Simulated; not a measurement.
La2O3 — electric field gradients

The cell is a computed structure from the Materials Project (it need not be an observed phase).

Space group C2/m (No. 12); a = 14.7637, b = 3.7981, c = 9.2243 Å, β = 100.30°.

```csv
site,Wyckoff,site symmetry,x,y,z
La1,4i,m,0.3096,0.0000,0.8617
La2,4i,m,0.6345,0.0000,0.4925
La4,4i,m,0.0330,0.0000,0.8120
O7,4i,m,0.2003,0.0000,0.6273
O8,4i,m,0.1281,0.0000,0.2863
O9,4i,m,0.5258,0.0000,0.6566
O10,4i,m,0.1759,0.0000,0.9749
O15,2b,2/m,0.5000,0.0000,0.0000
```

One atom of each set is listed; the run and its k-mesh use a cell of 15 atoms with edges of 7.62, 7.62, 9.22 Å.

The numbers come from a DFT calculation (PBE, plane waves and PAW (field gradients read without the response of the frozen cores, which leaves them typically 4 to 6 % off), scalar-relativistic, 550 eV cutoff, Γ-centred 6×6×3 k-points, Fermi–Dirac smearing 0.02 eV).

Conventions: |V_zz| ≥ |V_yy| ≥ |V_xx|, η = (V_xx − V_yy)/V_zz, C_Q = eQV_zz/h. ν_Q = 3|C_Q|/[2I(2I − 1)].

¹³⁹La: I = 7/2, Q = 206.0 mb; O-17: I = 5/2, Q = -25.58 mb. Nuclear quadrupole moments: year-2017 set (Pyykkö).

```
site  atoms                                    first shell  C_Q (MHz)     η  ν_Q (MHz)
 La1      2                             7 O at 2.39–2.87 Å       46.1  0.47       3.29
 La2      2                             7 O at 2.38–2.85 Å       22.8  0.56       1.63
 La4      2                             6 O at 2.36–2.67 Å       96.0  0.75       6.86
  O7      2  3 La at 2.38–2.46 Å; also 2 La at 2.85–3.24 Å      -1.59  0.49      0.238
  O8      2                            5 La at 2.39–2.68 Å       1.29  0.36      0.194
  O9      2                            4 La at 2.37–2.52 Å     -0.402  0.12      0.060
 O10      2                            4 La at 2.36–2.41 Å      0.465  0.07      0.070
 O15      1                            6 La at 2.67–2.87 Å      0.790  0.87      0.119
```

At O7 V_zz stands upright on the plane through its three neighbours (within 1°). At O8 V_zz points along its shortest bond, to La (within 6°).

Without spin–orbit coupling (the program notes it for La) the gradients can shift by some per cent, and by up to a factor of two, as the program warns.

The run took 74 s of wall time (73 s of CPU time) and 1 GiB at its peak, on 1 thread of Intel Xeon Platinum 8488C (Sapphire Rapids) (x86_64; 16 cores open to the job, memory cap 3.0 GiB, no GPU), a shared host with a load of 0.4 a core.
